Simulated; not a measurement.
## YN under changes of volume

One of the cells (18.567 Å³/atom); the others are scaled copies at fixed shape and fractional positions:

```
Y N
1.0
     0.00000    2.64799    2.64799
     2.64799    0.00000    2.64799
     2.64799    2.64799    0.00000
Y N
1 1
Direct
  0.00000 0.00000 0.00000
  0.25000 0.25000 0.25000
```

The cell comes from a database or a generator and needn't be the stable form of this composition.

| Quantity | Value |
| --- | --- |
| Program | unnamed code |
| Functional | PBEsol |
| Potentials or basis | all-electron LAPW, scalar-relativistic |
| Cutoff | 274 eV (chosen from the basis error) |
| Basis error allowed | 0.001 eV/atom |
| k mesh | 9 × 9 × 9 |
| Occupations | fermi-dirac, width 0.05 eV |
| Spin | no spin polarisation |

```tsv
volume (Å³/atom)	energy over the lowest point (meV/atom)	pressure (GPa)	gap on the mesh (eV)
17.453	3.28	2.7	2.15
17.825	0.00	0.1	2.10
18.196	2.50	-2.2	2.05
18.567	?	?	?
18.939	22.72	-6.3	1.95
19.310	39.48	-8.1	1.90
19.681	60.10	-9.7	1.86
```

Question: What does the run at 18.567 Å³/atom give?

Answer: Energy over the lowest point 10.25 meV/atom; pressure -4.4 GPa; gap on the mesh 2.00 eV.

Worked out: A Birch-Murnaghan fit of order 3 (a polynomial in V^(-2/3)) to the other rows has its minimum at 17.84 Å³/atom with B0 = V·E''(V) = 119 GPa and B' = 3.8. It gives 10.23 meV/atom at 18.567 Å³/atom, against the run's 10.25, and -dE/dV = -4.4 GPa, against -4.4. A straight line through the other rows of the gap, of slope -2.44 eV per unit of ln V, gives 2.00 eV, against the run's 2.00.

Energies are extrapolated to zero smearing.

Caveats: an odd mesh through Γ misses points on the zone boundary, where band edges often lie. Spin-orbit coupling on Y is left out.

Timing: 7 timed runs behind this (PBEsol single point; inputs of 2 atoms) took 15 to 16 s of wall time each (median 15 s), on one thread of Arm Neoverse V1. Launch command: `dft run input.yaml --threads 1 --pin off --max-ram 3072MiB --backend cpu --events-out ev --progress --plain --runs-dir out`. The hosts were shared, and the program was a development build.
